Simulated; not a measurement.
CaF2 with Sn replacing Ca — ¹¹⁹Sn Mössbauer parameters

Cell: a supercell of CaF2 (fluorite type, Fm-3m) built from a measured structure from the Crystallography Open Database (COD), with all atoms left at the host's positions.

Space group Fm-3m (No. 225); a = 10.9240 Å.

| site | Wyckoff | site symmetry | x | y | z |
| --- | --- | --- | --- | --- | --- |
| Sn | 4a | m-3m | 0.0000 | 0.0000 | 0.0000 |
| Ca2 | 24d | m.mm | 0.2500 | 0.2500 | 0.0000 |
| Ca8 | 4b | m-3m | 0.5000 | 0.5000 | 0.5000 |
| F9 | 32f | .3m | 0.1250 | 0.1250 | 0.1250 |
| F12 | 32f | .3m | 0.6250 | 0.3750 | 0.3750 |

One atom of each set is listed; the run and its k-mesh use a cell of 24 atoms with edges of 7.72, 7.72, 7.72 Å.

Level of theory: DFT, PBE, plane waves and PAW, scalar-relativistic, 420 eV cutoff, Γ-centred 3×3×3 k-points, Fermi–Dirac smearing 0.01 eV.

Isomer shifts (against SnO₂) follow from the electron density at the nucleus, δ = α(ρ − ρ₀), with α = 0.099 mm s⁻¹ a₀³ and ρ₀ = 183191.44 a₀⁻³ from a line fitted to 8 measured compounds at this level of theory (rms miss 0.12 mm/s). ΔE_Q = ½eQV_zz(1 + η²/3)^½ with Q = -0.132 b for the 23.9 keV state.

Task: Where do the absorption lines lie?

Result: Sn (1 atom a cell): δ = 4.73, |ΔE_Q| = 0.00 mm/s, a single line at 4.73 mm/s.

The defect repeats with the cell of 24 atoms, so it feels its images: sites between two images don't show the values beside a lone defect, and zeros or small values of η there can come from the images' arrangement. The cell keeps the host's lattice, where the PBE pressure is 5 GPa. The neighbours have not yet relaxed around the defect (largest force 0.84 eV/Å), so a real crystal will differ. Shifts outside the range of the fitted compounds (-0.5 to 3.2 mm/s for Sn) are extrapolations.

The run took 20 s of wall time (17 s of CPU time) and 0.67 GiB at its peak, on 1 thread of Arm Neoverse V2 (aarch64; 8 cores open to the job, memory cap 2.5 GiB, no GPU), a shared host with a load of 0.6 a core.
